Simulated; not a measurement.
**Random displacements in In₂O₃**

Computed with an electronic-structure code, DFT LDA, scalar-relativistic, plane waves, PAW. Settings: plane waves to 420 eV, k-mesh 6×6×6 (Γ-centred), Gaussian smearing 0.05 eV. No spin polarisation. Energies are free energies at this smearing, counted from the undisturbed cell; pressure is positive in compression.

The undisturbed cell (relaxed at this level; this form isn't the usual structure):

```
In O
1.0
     2.73089    1.57668    4.79072
    -2.73089    1.57668    4.79072
     0.00000   -3.15336    4.79072
In O
4 6
Direct
  0.35768 0.35768 0.35768
  0.14232 0.14232 0.14232
  0.64232 0.64232 0.64232
  0.85768 0.85768 0.85768
  0.54553 0.95447 0.25000
  0.25000 0.54553 0.95447
  0.95447 0.25000 0.54553
  0.45447 0.04553 0.75000
  0.75000 0.45447 0.04553
  0.04553 0.75000 0.45447
```

The atoms are displaced (Å, in the unstrained cell):

```
atom ux uy uz
 In1   0.050   0.051  -0.081
 In2   0.042   0.022   0.012
 In3  -0.057  -0.083  -0.044
 In4   0.086  -0.031  -0.044
  O5  -0.083   0.037   0.053
  O6   0.005   0.004   0.041
  O7   0.064  -0.020   0.062
  O8  -0.108  -0.045   0.063
  O9  -0.006   0.031  -0.064
 O10   0.007   0.033   0.001
```

Strain (Voigt, engineering shear): (0.0025, 0.0159, -0.0004, -0.0075, 0.0069, 0.0016).

(1) What are the energy change, the stress and the forces?

## Answers

(1) ΔE = 70.2 meV/atom; stress (xx, yy, zz, yz, xz, xy; compression positive) (-2.32, -1.20, 1.57, 1.13, -0.36, 1.16) GPa; gap on the mesh 1.06 eV.
```csv
atom,Fx (eV/Å),Fy,Fz
In1,-1.25,-1.23,1.97
In2,-0.94,-1.41,-0.22
In3,1.00,2.05,0.58
In4,-1.30,0.66,0.06
O5,2.09,-0.31,-0.77
O6,-0.66,-0.61,-0.74
O7,-0.67,-0.22,-0.63
O8,1.41,1.48,-0.84
O9,0.31,-0.02,0.76
O10,0.02,-0.39,-0.17
```

Cost: 1 run of about 1.2 core-minutes, on Arm Neoverse V2 (shared hosts).